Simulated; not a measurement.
**ZrGeS: how the free axis answers a strain**

ZrGeS, P4/nmm, a = 3.600 Å, c = 7.996 Å. The structure is a COD entry; whether it is the stable form wasn't checked. The program: PBEsol, PAW, 420 eV, Γ-centred 10×10×6 mesh on 6 atoms, Gaussian smearing 0.10 eV; no spin polarisation. Series: biaxial strain in the a-b plane, c and atoms relaxed; x is the strain in per cent. y is the change of c in per cent of 7.996 Å.

| x (%) | y (%) |
| --- | --- |
| -3.0 | ? |
| -2.0 | 1.30 |
| -1.0 | 0.62 |
| 0.0 | 0.00 |
| 1.0 | -0.55 |
| 2.0 | -1.08 |
| 3.0 | -1.58 |

Problem. Fit y = c1 x + c2 x² to the other rows, say what c1 measures, and predict the missing y.

Solution. Least squares on the rows shown. y = −0.5967 x + 0.02470 x². With no stress along c, c1 = −2C13/C33 = -0.597. At x = -3.0 the fit asked for gives 2.01 %. The run gave 2.09 %, so the fit is 0.08 % too low, 2.2 % of the span of the series, against an rms of 0.01 % on the fitted rows. The row lies outside the fitted range. With a term in x³ added, a fit to the same known rows predicts 2.08 %, so most of the miss is curvature that the known rows already hold.

Cost: 7 runs of about 10 core-minutes in all, on Arm Neoverse V2 (shared hosts).